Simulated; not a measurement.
# LiRhO2: a line through a two-coordinate scan, part 2 of 2

Aim: follow the energy of LiRhO₂ (R-3m, No. 166; 4 atoms in the cell) along one coordinate, lattice constant a (and b), with the other held at lattice constant c = 13.815 Å.

DFT PBE, scalar-relativistic, plane waves, PAW. The steps go on from the part before.

## (7) Point (3.124 Å, 13.815 Å)

The COD entry's cell or inner coordinates are ideal or old and differ from later refinements, so a difference from it is no clean test against experiment.

The input, input.yaml:

```yaml
crystal:
  lattice:
    - [1.56225, 0.9019654579, 4.6050333334]
    - [-1.56225, 0.9019654579, 4.6050333334]
    - [0.0, -1.8039309162, 4.6050333333]
  atoms:
    - { symbol: Li, position: [0.5, 0.5, 0.5] }
    - { symbol: Rh, position: [0.0, 0.0, 0.0] }
    - { symbol: O, position: [0.2576090277, 0.2576090277, 0.2576090277] }
    - { symbol: O, position: [0.7423909723, 0.7423909723, 0.7423909723] }
basis:
  ecutwfc: 520.0
kpoints:
  mp_grid: { grid: [12, 12, 12] }
hamiltonian:
  xc: pbe
scf:
  occupations: { method: gaussian, width: 0.05 }
output:
  forces: true
  stress: true
  eigenvalues: true
```

Command:

```console
> dft run input.yaml --threads 1 --pin off --max-ram 2048MiB --backend cpu --events-out ev --progress --plain --runs-dir out
```

The program printed (excerpt; [...] marks lines left out):

```text
Warning: RAYON_NUM_THREADS=1 ignored (pool sized by the plan → 1); use --threads N
[...]
Pseudopotentials: kind: paw
Pseudopotential: Li, paw, valence charge 3, recommended cutoff 420 eV (normal), Li.paw
Pseudopotential: Rh, paw, valence charge 17, recommended cutoff 420 eV (normal), Rh.paw
Pseudopotential: O, paw, valence charge 6, recommended cutoff 420 eV (normal), O.paw
Functional definition: PBE
[...]
Crystal: 4 atoms, lattice volume = 38.934 Å³
Basis set: ecut = 520 eV, 1037 PW (Γ), FFT grids on a1−a3, a2−a3, a3, exchange–correlation on 48×48×80 points (8 copies of the dense FFT grid, shifted against one another)
Bands: 20, of which v1, the nominal top of the filled ones, is band 16 counted from 1 (15 counted from 0)
Symmetry: 12 space group operations
Space group: R-3m (ITA 166), of the structure as read, at distance tolerance 3.4e-5 Å
k-points: 189 of 1728
[...]
SCF iter   6: F=-7742.378602 eV  HF=-7742.378602 eV  |F-HF|=2.73e-10  |Δ(HF+E_count)|=   2.37e-8  Δρ=2.16e-6  dr2=7.84e-10  ethr=3.94e-11  ⟨swp⟩=2.0  Hψ=13091  notcnv=0
[...]
SCF converged after 6 iterations
Free energy (F): -7742.378602 eV
[...]
E sigma→0 (E₀):  -7742.378602 eV
Fermi energy:    12.027899 eV
[...]
--- Forces (eV/Å), atoms counted from 1 ---
  atom   1  Li    -0.00000000     0.00000000     0.00000000
  atom   2  Rh     0.00000000     0.00000000    -0.00000000
  atom   3  O     -0.00000000    -0.00000000     0.10124081
  atom   4  O      0.00000000     0.00000000    -0.10124081
[...]
--- Stress (GPa, compression-positive) ---
       -4.218175      -0.000000       0.000000
       -0.000000      -4.218175      -0.000000
        0.000000      -0.000000       1.426764
  P = ⅓ Tr σ = -2.3365 GPa (-23.365 kbar)
--- Band table (eV; the first three rows and the last of 189) ---
  k-point 0: bands = ["-67.2333", "-35.1304", "-35.1304", "-35.0128", "-33.8652", "-8.0536", "-6.5940", "4.6042", "5.1797", "5.1797", "8.6919", "8.6919", "9.1375", "9.6235", "9.6235", "11.3872", "13.8376", "13.8376", "15.3300", "17.5821"]
[...]
```

Run time: 4.8 s. Hardware: 1 thread of Intel Xeon 6975P-C (Granite Rapids), shared host; peak memory 0.5 GiB.

That is 4.9 meV/atom from the zero.

## (8) Point (3.148 Å, 13.815 Å)

Edit input.yaml of step 7 so:

```diff
@@ -2,5 +2,5 @@
   lattice:
-    - [1.56225, 0.9019654579, 4.6050333334]
-    - [-1.56225, 0.9019654579, 4.6050333334]
-    - [0.0, -1.8039309162, 4.6050333333]
+    - [1.5738, 0.9086338535, 4.6050333334]
+    - [-1.5738, 0.9086338535, 4.6050333334]
+    - [0.0, -1.8172677074, 4.6050333333]
   atoms:
```

Command:

```console
> dft run input.yaml --threads 1 --pin off --max-ram 2048MiB --backend cpu --events-out ev --progress --plain --runs-dir out
```

The program printed (excerpt; [...] marks lines left out):

```text
[...]
SCF converged after 6 iterations
Free energy (F): -7742.357306 eV
[...]
E sigma→0 (E₀):  -7742.357306 eV
Fermi energy:    11.735834 eV
[...]
--- Forces (eV/Å), atoms counted from 1 ---
  atom   1  Li     0.00000000     0.00000000     0.00000000
  atom   2  Rh     0.00000000     0.00000000    -0.00000000
  atom   3  O     -0.00000000    -0.00000000     0.24127253
  atom   4  O      0.00000000     0.00000000    -0.24127253
[...]
--- Stress (GPa, compression-positive) ---
       -7.542977       0.000000       0.000000
        0.000000      -7.542977      -0.000000
        0.000000      -0.000000      -0.187215
  P = ⅓ Tr σ = -5.0911 GPa (-50.911 kbar)
--- Band table (eV; the first three rows and the last of 189) ---
  k-point 0: bands = ["-67.4791", "-35.3793", "-35.3793", "-35.2460", "-34.1191", "-8.2021", "-6.7733", "4.4777", "5.0165", "5.0165", "8.4745", "8.4745", "8.9466", "9.3891", "9.3891", "11.1316", "13.5232", "13.5232", "14.9836", "17.2726"]
[...]
```

It took 4.6 s on 1 thread of Intel Xeon 6975P-C (Granite Rapids), shared host; peak memory 0.5 GiB.

On the map this point reads 10.2 meV/atom.

## (9) Point (3.171 Å, 13.815 Å)

Edit input.yaml of step 8 so:

```diff
@@ -2,5 +2,5 @@
   lattice:
-    - [1.5738, 0.9086338535, 4.6050333334]
-    - [-1.5738, 0.9086338535, 4.6050333334]
-    - [0.0, -1.8172677074, 4.6050333333]
+    - [1.58535, 0.9153022491, 4.6050333334]
+    - [-1.58535, 0.9153022491, 4.6050333334]
+    - [0.0, -1.8306044986, 4.6050333333]
   atoms:
```

Command:

```console
> dft run input.yaml --threads 1 --pin off --max-ram 2048MiB --backend cpu --events-out ev --progress --plain --runs-dir out
```

The program printed (excerpt; [...] marks lines left out):

```text
Warning: RAYON_NUM_THREADS=1 ignored (pool sized by the plan → 1); use --threads N
[...]
[... 5 set-up lines as earlier in the session ...]
[...]
Crystal: 4 atoms, lattice volume = 40.093 Å³
Basis set: ecut = 520 eV, 1061 PW (Γ), FFT grids on a1−a3, a2−a3, a3, exchange–correlation on 48×48×80 points (8 copies of the dense FFT grid, shifted against one another)
Bands: 20, of which v1, the nominal top of the filled ones, is band 16 counted from 1 (15 counted from 0)
[... 2 set-up lines as earlier in the session ...]
k-points: 189 of 1728
[...]
SCF iter   6: F=-7742.324238 eV  HF=-7742.324238 eV  |F-HF|=3.82e-11  |Δ(HF+E_count)|=   2.90e-8  Δρ=1.61e-6  dr2=4.41e-10  ethr=4.50e-11  ⟨swp⟩=2.1  Hψ=13551  notcnv=0
[...]
SCF converged after 6 iterations
Free energy (F): -7742.324238 eV
[...]
E sigma→0 (E₀):  -7742.324238 eV
Fermi energy:    11.449807 eV
[...]
--- Forces (eV/Å), atoms counted from 1 ---
  atom   1  Li    -0.00000000     0.00000000    -0.00000000
  atom   2  Rh     0.00000000    -0.00000000    -0.00000000
  atom   3  O     -0.00000000    -0.00000000     0.36974835
  atom   4  O      0.00000000     0.00000000    -0.36974835
[...]
--- Stress (GPa, compression-positive) ---
      -10.616288      -0.000000      -0.000000
       -0.000000     -10.616288      -0.000000
       -0.000000      -0.000000      -1.644064
  P = ⅓ Tr σ = -7.6255 GPa (-76.255 kbar)
--- Band table (eV; the first three rows and the last of 189) ---
  k-point 0: bands = ["-67.7198", "-35.6228", "-35.6228", "-35.4746", "-34.3686", "-8.3476", "-6.9492", "4.3541", "4.8574", "4.8574", "8.2623", "8.2623", "8.7588", "9.1595", "9.1595", "10.8804", "13.2147", "13.2147", "14.6449", "16.9713"]
[...]
```

Run time: 4.8 s. Hardware: 1 thread of Intel Xeon 6975P-C (Granite Rapids), shared host; peak memory 0.5 GiB.

That is 18.5 meV/atom from the zero.

## (10) Results

What follows sums up all 2 parts.

| lattice constant a (and b) (Å) | step | energy (meV/atom) | slope (meV/atom per Å) | pressure (GPa) | band gap on the k-mesh (eV) | largest force on an atom (eV/Å) |
| --- | --- | --- | --- | --- | --- | --- |
| 2.986 | 3 | 46.0 | −815 | 19.7 | 1.63 | 1.02 |
| 3.009 | – | 29.3 | −627 | 15.3 | 1.59 | 0.80 |
| 3.032 | 4 | 16.9 | −449 | 11.2 | 1.54 | 0.59 |
| 3.055 | – | 8.5 | −282 | 7.4 | 1.48 | 0.40 |
| 3.078 | 5 | 3.9 | −124 | 3.9 | 1.42 | 0.22 |
| 3.101 | 6 | 2.7 | 24 | 0.7 | 1.35 | 0.05 |
| 3.124 | 7 | 4.9 | 164 | −2.3 | 1.27 | 0.10 |
| 3.148 | 8 | 10.2 | 295 | −5.1 | 1.20 | 0.24 |
| 3.171 | 9 | 18.5 | 419 | −7.6 | 1.13 | 0.37 |

Energies count from the relaxed crystal. Rows without a step come from runs not printed here or follow by symmetry. Slopes come from the forces (and the stress, where the cell changes), not from differences of energies.

In words: The lowest point of the line is at 3.101 Å, 2.7 meV/atom from the zero. A fit to energies and slopes at the lowest point and its two neighbours puts the minimum at 3.0975 Å, with a curvature of about 6300 meV/atom per Å². The highest point computed, at 2.986 Å, lies 43.2 meV/atom above the lowest. This is one cut through a surface in two coordinates; the map's lowest point lies off it. With the other coordinates free, the energies away from the reference would be the same or lower.

These are semilocal Kohn-Sham gaps, which aren't the measured quantity. Such gaps usually fall short of the measured ones.
